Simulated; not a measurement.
**YNiC2: single point with PBE**

YNiC2:

```
Y Ni C
1.0
     3.61052    0.00000    0.00000
     0.00000    2.24280    2.99123
     0.00000   -2.24280    2.99123
Y Ni C
1 1 2
Direct
  0.00000 0.00314 0.00314
  0.50000 0.61343 0.61343
  0.50000 0.15059 0.45584
  0.50000 0.45584 0.15059
```

The cell is a database's computed one.

- Program: an electronic-structure code
- Task: single point
- Functional: PBE
- Potentials or basis: built-in PAW
- Cutoff: 420 eV (not typed: the program's choice for these potentials)
- k mesh: 7 × 8 × 8
- Occupations: gaussian, width 0.022 eV
- Spin: collinear spin, ferromagnetic start
- Starting moments: [0.0, 1.0, 0.0, 0.0] μB

```
Pressure               : 2.1 GPa
Largest force          : 0.063 eV/Å
Band gap on the k mesh : none (metal or under the smearing width)
Net moment             : 0.00 μB per cell
Absolute moment        : 0.00 μB per cell
```

Forces in eV/Å, atoms in the order of the input:
```
Y    0.000  0.000  0.003
Ni   0.000  0.000  0.036
C    0.000 -0.060 -0.019
C    0.000  0.060 -0.019
```

Stress tensor (GPa, compression positive):
```
0.35 0.00 0.00
0.00 3.52 0.00
0.00 0.00 2.36
```

Levels at points of the mesh, in eV from the Fermi level:
Spin up:
```tsv
k point	band 14	band 15	band 16	band 17	band 18	band 19	band 20	band 21	band 22	band 23
(0.00, 0.00, 0.00)	-3.55	-2.72	-2.39	-2.08	-1.26	0.40	0.41	1.82	3.50	3.63
(0.00, 0.00, -0.50)	-3.95	-2.96	-2.66	-2.09	-1.60	0.14	1.24	2.46	3.47	3.97
(0.00, -0.50, -0.50)	-3.66	-3.48	-3.23	-2.29	-1.21	1.33	1.67	2.78	3.68	4.13
```
Spin down:
| k point | band 16 | band 17 | band 18 | band 19 | band 20 | band 21 |
| --- | --- | --- | --- | --- | --- | --- |
| (0.00, 0.00, 0.00) | -2.39 | -2.08 | -1.26 | 0.40 | 0.41 | 1.82 |
| (0.00, 0.00, -0.50) | -2.66 | -2.09 | -1.60 | 0.14 | 1.24 | 2.46 |
| (0.00, -0.50, -0.50) | -3.23 | -2.29 | -1.21 | 1.33 | 1.67 | 2.78 |

It took 16 s on 2 threads of Arm Neoverse V1 (shared host), peak memory 0.47 GiB.

Caveat: the starting moments weren't kept.
